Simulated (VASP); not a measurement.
Crystal: WO2.

```xyz
6
Lattice="3.2126 0.0000 0.0000 0.0000 4.8370 0.0000 -3.1779 0.0000 4.8044" Properties=species:S:1:pos:R:3 pbc="T T T"
W     0.0000    2.4185    0.0000
W    -1.5889    0.0000    2.4022
O     1.6250    3.3750    0.9803
O    -0.0013    0.9565    1.4219
O    -1.5903    1.4621    3.8241
O     0.0360    3.8806    3.3826
```

The cell comes from a database or a generator and needn't be the stable form of this composition.

- Program: VASP 6.6.1
- Task: relaxation of cell and atoms
- Functional: PBEsol
- Potentials or basis: VASP PAW PBE potentials, release 64 (W_sv, O)
- Cutoff: 600 eV
- k mesh: 14 × 8 × 8
- Occupations: gaussian, width 0.1 eV
- Spin: no spin polarisation

At the start: pressure -24.8 GPa; volume 12.44 Å³/atom.

Problem. How do energy, volume and symmetry change on relaxing?

Solution. Over 29 steps the energy falls by 335.0 meV/atom and the volume is 11.00 Å³/atom (-11.6 %); space group P4_2/mnm (No. 136, to 0.05 Å).

Step by step:
```tsv
step	energy change (eV)	largest force (eV/Å)	pressure (GPa)	volume (Å³)
1	0.0000	0.2330	-24.79	74.66
2	1.5634	4.0293	89.47	55.55
3	-0.8870	0.9842	2.58	66.62
4	-0.8901	1.0341	4.15	66.29
5	-1.4840	1.1110	3.51	66.09
6	-0.6709	0.8896	10.75	64.00
7	-1.8665	0.7195	2.93	65.76
8	-1.9304	0.3734	3.84	65.21
9	-1.9661	0.4942	3.25	65.45
10	-1.9663	0.4740	3.31	65.42
11	-1.9205	0.5607	-8.50	67.80
12	-2.0031	0.0728	-1.82	66.34
13	-2.0003	0.1355	2.77	65.40
14	-2.0086	0.0586	0.19	65.92
15	-2.0091	0.0252	-0.12	66.00
16	-2.0091	0.0254	-0.14	66.00
17	-2.0093	0.0210	0.18	65.94
18	-2.0093	0.0210	0.14	65.95
19	-2.0094	0.0167	-0.03	65.99
20	-2.0094	0.0183	-0.12	66.00
21	-2.0094	0.0188	-0.09	66.00
22	-2.0096	0.0215	-0.01	65.98
23	-2.0096	0.0233	0.03	65.97
24	-2.0097	0.0174	0.00	65.98
25	-2.0097	0.0139	-0.08	66.00
26	-2.0098	0.0109	-0.04	65.99
27	-2.0099	0.0053	0.08	65.96
28	-2.0099	0.0075	0.14	65.95
29	-2.0099	0.0046	-0.02	65.99
```

Final structure:
```cif
data_structure
_symmetry_space_group_name_H-M 'P 1'
_symmetry_Int_Tables_number 1
_cell_length_a 2.6766
_cell_length_b 4.9678
_cell_length_c 5.6387
_cell_angle_alpha 90.000
_cell_angle_beta 118.343
_cell_angle_gamma 90.000
_cell_volume 65.99
loop_
_atom_site_label
_atom_site_type_symbol
_atom_site_fract_x
_atom_site_fract_y
_atom_site_fract_z
_atom_site_occupancy
W1 W 0.00000 0.50000 0.00000 1
W2 W 0.00000 0.00000 0.50000 1
O1 O 0.72007 0.71936 0.21995 1
O2 O 0.27993 0.21936 0.28005 1
O3 O 0.27993 0.28064 0.78005 1
O4 O 0.72007 0.78064 0.71995 1
```

Caveat: the PAW data sets were made with another functional, which shifts forces and pressure a little.

Cost: the PBEsol cell relaxation behind this (6 atoms in its input) needed 2 h of wall time on one MPI rank of AMD EPYC 9R45 (Zen 5). Command: `mpirun -np 1 vasp_std > vasp.out`. The host was shared with other jobs.
